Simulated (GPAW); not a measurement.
The system is Ag.

```xyz
1
Lattice="-1.6557 1.6557 1.6557 1.6557 -1.6557 1.6557 1.6557 1.6557 -1.6557" Properties=species:S:1:pos:R:3 pbc="T T T"
Ag    0.0000    0.0000    0.0000
```

This isn't the form of Ag at room conditions, which is fcc.

```yaml
Program: GPAW 26.7.0
Task: relaxation of cell and atoms
Functional: PBEsol
Dispersion: D4
Potentials_or_basis: PAW data sets generated in the run's folder for this functional
Cutoff: 600 eV
Basis: pw
k_mesh: 11 × 11 × 11
Occupations: fermi-dirac, width 0.05 eV
Spin: no spin polarisation
```

At the start: pressure -9.9 GPa; volume 18.15 Å³/atom.

Question: How do energy, volume and symmetry change on relaxing?

Answer: Over 4 steps the energy falls by 61.0 meV/atom and the volume is 16.39 Å³/atom (-9.7 %); space group Im-3m (No. 229, to 0.05 Å).

The path:
| step | energy change (eV) | largest force (eV/Å) | pressure (GPa) | volume (Å³) |
| --- | --- | --- | --- | --- |
| 1 | 0.0000 | 0.0000 | -9.87 | 18.15 |
| 2 | -0.0428 | 0.0000 | -6.04 | 17.30 |
| 3 | -0.0601 | 0.0000 | 1.51 | 16.18 |
| 4 | -0.0610 | 0.0000 | -0.14 | 16.39 |

Final structure:
```
Ag
1.0
    -1.60019    1.60019    1.60019
     1.60019   -1.60019    1.60019
     1.60019    1.60019   -1.60019
Ag
1
Direct
  0.00000 0.00000 0.00000
```

Caveat: the real-space grid changes only in steps as the cell moves; pairwise dispersion overbinds metals, which lowers pressure and volume.

Cost: the PBEsol+D4 cell relaxation behind this took 36 s of wall time on one thread of Arm Neoverse V2. The host was shared with other jobs.
